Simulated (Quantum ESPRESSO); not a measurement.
Input of a Quantum ESPRESSO 7.5 run:

Contents of pw.in:

```
&CONTROL
  calculation = 'scf'
  prefix = 'pwscf'
  outdir = './tmp'
  pseudo_dir = './pseudo'
  tprnfor = .true.
  tstress = .true.
  disk_io = 'low'
/
&SYSTEM
  ibrav = 0
  nat = 2
  ntyp = 2
  ecutwfc = 45
  ecutrho = 360
  nbnd = 9
  input_dft = 'wc'
  occupations = 'smearing'
  smearing = 'fd'
  degauss = 0.00367493
/
&ELECTRONS
  conv_thr = 4d-10
  electron_maxstep = 120
  mixing_beta = 0.5
/
ATOMIC_SPECIES
Si    28.0850 si_pbe_v1.uspp.F.UPF
C     12.0110 c_pbe_v1.2.uspp.F.UPF
CELL_PARAMETERS bohr
   0.0000000000    4.1177132256    4.1177132256
   4.1177132256    0.0000000000    4.1177132256
   4.1177132256    4.1177132256    0.0000000000
ATOMIC_POSITIONS bohr
Si     0.0000000000    0.0000000000    0.0000000000
C      6.1765698383    6.1765698383    6.1765698383
K_POINTS automatic
8 8 8 1 1 1
```

Contents of scf2.in:

```
&CONTROL
  calculation = 'scf'
  prefix = 'pwscf'
  outdir = './tmp'
  pseudo_dir = './pseudo'
  tprnfor = .true.
  tstress = .true.
  disk_io = 'low'
/
&SYSTEM
  ibrav = 0
  nat = 2
  ntyp = 2
  ecutwfc = 45
  ecutrho = 360
  nbnd = 9
  input_dft = 'wc'
  occupations = 'fixed'
/
&ELECTRONS
  conv_thr = 1d-13
  electron_maxstep = 120
  mixing_beta = 0.5
  startingpot = 'file'
  startingwfc = 'file'
/
ATOMIC_SPECIES
Si    28.0850 si_pbe_v1.uspp.F.UPF
C     12.0110 c_pbe_v1.2.uspp.F.UPF
CELL_PARAMETERS bohr
   0.0000000000    4.1177132256    4.1177132256
   4.1177132256    0.0000000000    4.1177132256
   4.1177132256    4.1177132256    0.0000000000
ATOMIC_POSITIONS bohr
Si     0.0000000000    0.0000000000    0.0000000000
C      6.1765698383    6.1765698383    6.1765698383
K_POINTS automatic
8 8 8 1 1 1
```

File ph.in:

```
dielectric of SiC
&INPUTPH
  prefix = 'pwscf'
  outdir = './tmp'
  tr2_ph = 1d-18
  fildyn = 'dyn'
  niter_ph = 90
  alpha_mix(1) = 0.7
  epsil = .true.
  trans = .false.
  zeu = .true.
/
0.0000000000 0.0000000000 0.0000000000
```

Potentials or basis: GBRV 1.5 PBE.

Launch:

```sh
$ OMP_NUM_THREADS=1 pw.x -in pw.in > pw.out
$ OMP_NUM_THREADS=1 pw.x -in scf2.in > scf2.out
$ OMP_NUM_THREADS=1 ph.x -in ph.in > ph.out
```

Problem. What does it give for the electronic dielectric tensor (diagonal)?

Solution. 7.05.

Problem. Estimate the Born charges (mean of the diagonal).

Solution. Si +2.72; C -2.72 e.

Problem. Estimate the pressure.

Solution. 1.0 GPa.

Born effective charge tensors (e):
atom 1, Si
```
2.72 0.00 0.00
0.00 2.72 0.00
0.00 0.00 2.72
```
atom 2, C
```
-2.72  0.00  0.00
 0.00 -2.72  0.00
 0.00  0.00 -2.72
```

Caveat: the potentials were made for another functional, which shifts forces and pressure.

**Experimental background.**

From “Infrared properties of SiC particles”, 1999, arxiv:astro-ph/9903031, for a bulk crystal of SiC: high-frequency dielectric constant 6.49.

A measured high-frequency dielectric constant of SiC is 6.49 (quoted in “Infrared properties of SiC particles”, 1999, arxiv:astro-ph/9903031); the calculated 7.05 misses it by +8.6 %.

Time and hardware: the Quantum ESPRESSO run behind this (2 atoms in its input) took 40 s of wall time on one thread of Arm Neoverse V1. The host was shared, so the time is rough.
